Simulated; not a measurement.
## Charge transition levels of the S on the Zn site in ZnS, term by term

The calculation used DFT PBE, scalar-relativistic, plane waves, PAW. (420 eV cutoff, 2×2×2 k-mesh, shifted by half a step, Gaussian smearing of 0.01 eV, collinear spin in charge +1 alone)

Host crystal, relaxed:

```
CELL_PARAMETERS angstrom
3.84407 0.00000 0.00000
-1.92203 3.32906 0.00000
0.00000 0.00000 6.30464
ATOMIC_POSITIONS crystal
Zn 0.33333 0.66667 0.00027
Zn 0.66667 0.33333 0.50027
S 0.33333 0.66667 0.37473
S 0.66667 0.33333 0.87473
```

The S on the Zn site was set at (0.333, 0.667, 0.000) of the host cell, in a supercell of 48 sites (968 Å³), relaxed at fixed cell in each charge q. In charge 0 some atom moved by up to 0.7 Å, so the relaxed defect can differ in kind from the start: near the site, 4 S at 2.36 Å became 1 S at 2.04 Å, 3 S at 2.81 Å (charge 0). The host's Kohn–Sham gap is 2.08 eV and its static dielectric constant 9.2 (mean). For each charge: the supercell's free energy over the neutral one with q electrons exchanged at the valence band top, F(q) − F(0) + qE_v; the image-charge term; and the term that aligns the potential far from the defect with the host's.

```
 q F(q) − F(0) + qE_v (eV) image charge (eV) alignment (eV)
+2                   -1.422              0.899          -0.184
+1                   -0.781              0.225          -0.069
 0                    0.000              0.000           0.000
```

Q: Add the terms and find the levels between neighbouring charges, ε(q/q′) = [A(q′) − A(q)]/(q − q′), with and without the two corrections.

A: A(q): -0.708 eV for +2, -0.625 eV for +1, 0.000 eV for 0.
```json
{"level": "(+2/+1)", "corrected (eV over E_v)": "0.08", "uncorrected (eV)": "0.64"}
{"level": "(+1/0)", "corrected (eV over E_v)": "0.62", "uncorrected (eV)": "0.78"}
```

As a check, a point charge in a simple cubic cell of this volume has q²αe²/(2εL) = 0.224 q² eV (e² = 14.40 eV Å, α = 2.837, L = 9.89 Å); the shape of the real cell and the anisotropy of ε can change it somewhat. The term grows as q², so it pushes donor levels down and acceptor levels up.

Q: Which of these charges is lowest with the Fermi level at the valence band top, at mid-gap and at the conduction band bottom?

A: The line A(q) + qE_F that lies lowest gives the charge: +2 at E_F = 0.00 eV, 0 at E_F = 1.04 eV, 0 at E_F = 2.08 eV. Charges beyond those computed could lie lower near the band edges.

Q: The neutral defect forms at 4.59 eV with atoms taken from and returned to the elements. What are the formation energies at those three Fermi levels, and what share of sites would hold the defect at 1200 K with E_F at mid-gap, if the host still stood at that temperature?

A: E_f = E_f(0) + A(q) + qE_F = 3.89, 4.59, 4.59 eV. In the dilute limit the share is exp(−E_f/k_BT) = exp(−4.594/0.1034) = 5.1×10⁻²⁰, leaving out degeneracy and vibrational entropy. Both elements stand at their elemental potentials, a limit that the host or competing compounds often put out of reach. The small cell and the narrow Kohn–Sham gap leave errors of tenths of an eV or more, which change the share by orders of magnitude.

Time and hardware: 5 of the runs behind this (inputs of 2 to 48 atoms) took 10 s to 1.9 min of wall time each (median 40 s), on 1 to 10 threads of various Arm Neoverse and Intel Xeon processors (where recorded). Among them: PBE single point, 40 s on 4 threads; PBE relaxation (2 runs), 54 s to 1.9 min each on 4 threads. Launch command of the longest: `dft run input.yaml --threads 4 --pin off --max-ram 10240MiB --backend cpu --events-out ev --progress --plain --runs-dir out`. This isn't a like-for-like benchmark. Some machines were shared, so the times are rough. The program was a development build.
